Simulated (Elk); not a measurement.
**Ta: Kohn–Sham core eigenvalues**

```
Ta
1.0
     0.00000    2.08591    2.08591
     2.08591    0.00000    2.08591
     2.08591    2.08591    0.00000
Ta
1
Cartesian
  0.0000 0.0000 0.0000
```

Structure from Materials Project entry mp-6986 (possibly hypothetical), not relaxed further.

Spin polarisation is left out, and whether a magnetic state lies lower isn't shown here.

Theory: Elk 11.2.3 with local patches, DFT, PBE, all-electron APW+lo, Dirac cores, scalar-relativistic bands.

Numerical set-up: a Γ-centred 14×14×14 k mesh, Fermi–Dirac smearing of 0.0816 eV, R·Kmax = 8 on the mean sphere radius, lmax = 10, no spin polarisation; no run of a second program bears this one out, and levels, gaps and moments can depend on Elk's basis and start.

Levels are Kohn–Sham eigenvalues in eV below the Fermi level. Cores are solved by the Dirac equation on point nuclei, without Breit or QED terms; the bands are scalar-relativistic. These are initial-state values: measured binding energies are usually larger (except deep s levels of the heaviest atoms), while splittings and shifts carry over better.

Ta (sphere radius 2.57 bohr, 71.08 e inside): 1s 67275.2, 2s 11546.7, 2p1/2 11033.6, 2p3/2 9763.3, 3s 2641.0, 3p1/2 2413.3, 3p3/2 2139.8, 3d3/2 1755.90, 3d5/2 1696.34, 4s 534.24, 4p1/2 440.40, 4p3/2 377.42, 4d3/2 223.38, 4d5/2 211.81

What are the spin–orbit splittings of the core shells of Ta?

2p 1270.3 eV, 3p 273.5 eV, 3d 59.6 eV, 4p 63.0 eV, 4d 11.6 eV.

Shifts from these values (positive: deeper below the Fermi level) under changes of the run:

| change | Ta 1s (eV) | Ta 4d5/2 (eV) |
| --- | --- | --- |
| functional revPBE | ? | ? |
| volume scaled by 0.97 | -0.08 | -0.08 |

Fill in "Ta 1s (eV)" for the row "functional revPBE".

+1.75.

Fill in "Ta 4d5/2 (eV)" for the row "functional revPBE".

+0.05.

Time and hardware: 3 timed runs behind this took 24 to 36 s of wall time each, on one thread of Arm Neoverse V1 (where recorded). Launch command of the longest: `OMP_NUM_THREADS=1 elk`. Some hosts were shared with other jobs.
